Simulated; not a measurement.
# Debugging a calculation of InSb

Someone meant to compute InSb with PBE, plane waves and PAW and wrote this input.

```yaml
crystal:
  lattice:
    - [2.312547475, -4.002622895, 0.0]
    - [2.312547475, 4.002622895, 0.0]
    - [0.0, 0.0, 7.6162979]
  atoms:
    - { symbol: In, position: [0.33188154, 0.66811846, 0.48814893] }
    - { symbol: In, position: [0.66811846, 0.33188154, 0.98814893] }
    - { symbol: Sb, position: [0.33449833, 0.66550167, 0.86185107] }
    - { symbol: Sb, position: [0.66550167, 0.33449833, 0.36185107] }
basis:
  ecutwfc: 420
kpoints:
  mp_grid: { grid: [10, 10, 6] }
hamiltonian:
  xc: pbe
scf:
  occupations: { method: gaussian, width: 0.1 }
  max_iter: 3
output:
  forces: true
  stress: true
  eigenvalues: true
```

Command:

```bash
dft run input.yaml --threads 1 --pin off --max-ram 2560MiB --backend cpu --events-out ev --progress --plain --runs-dir out
```

From the log (HF is the Harris–Foulkes energy, dr2 the density residual in eV):

```text
Pseudopotential: In, paw, valence charge 13, recommended cutoff 420 eV (normal)
Pseudopotential: Sb, paw, valence charge 15, recommended cutoff 420 eV (normal)
Crystal: 4 atoms, lattice volume = 140.997 Å³
Basis set: ecut = 420 eV, 2779 PW (Γ), exchange–correlation on 64×64×108 points (8 copies of the dense FFT grid, shifted against one another)
Bands: 34, of which v1, the nominal top of the filled ones, is band 28 counted from 1 (27 counted from 0)
Symmetry: 4 space group operations
Space group: Cmc21 (ITA 36), of the structure as read, at distance tolerance 5.2e-5 Å
k-points: 124 of 600 (time reversal used)
Initial density: superposition of atomic densities, corrected by the library's trained network
SCF iter   1: HF=-24165.112913 eV  Δρ=1.59e-3  dr2=8.82e-3
SCF iter   2: HF=-24165.111226 eV  Δρ=7.12e-4  dr2=1.59e-3
SCF iter   3: HF=-24165.111262 eV  Δρ=2.02e-4  dr2=1.20e-4
Error: did not converge after 3 iterations: dr2 = 1.20e-4 (threshold 1.00e-7), under the density mixer `msr1`, which `scf.mixing.algorithm: auto` chose by the deck's other keys (type `scf.mixing.algorithm: msr1` to keep it); raise `scf.max_iter`, which need not help a stalled SCF …
```

Question: Which fault does the input hold?
A. No empty bands beside a smearing
B. Plain mixing at a large step in a long cell
C. Starting moments far too small
D. Starting moments without spin polarisation
E. Too few SCF iterations allowed

Answer: E. The limit came before the density residual met its threshold. The cure is a higher or no limit.

Fix:

```diff
 scf:
-  max_iter: 3
```

Result of the mended run: a pressure of 1.40 GPa, a largest force of 0.013 eV/Å, no gap.

The mended run took 52 s on 1 thread of Intel(R) Xeon(R) Processor @ 2.70GHz, on a shared host, peak memory 0.68 GiB.

This wurtzite form isn't the usual stable structure of the compound.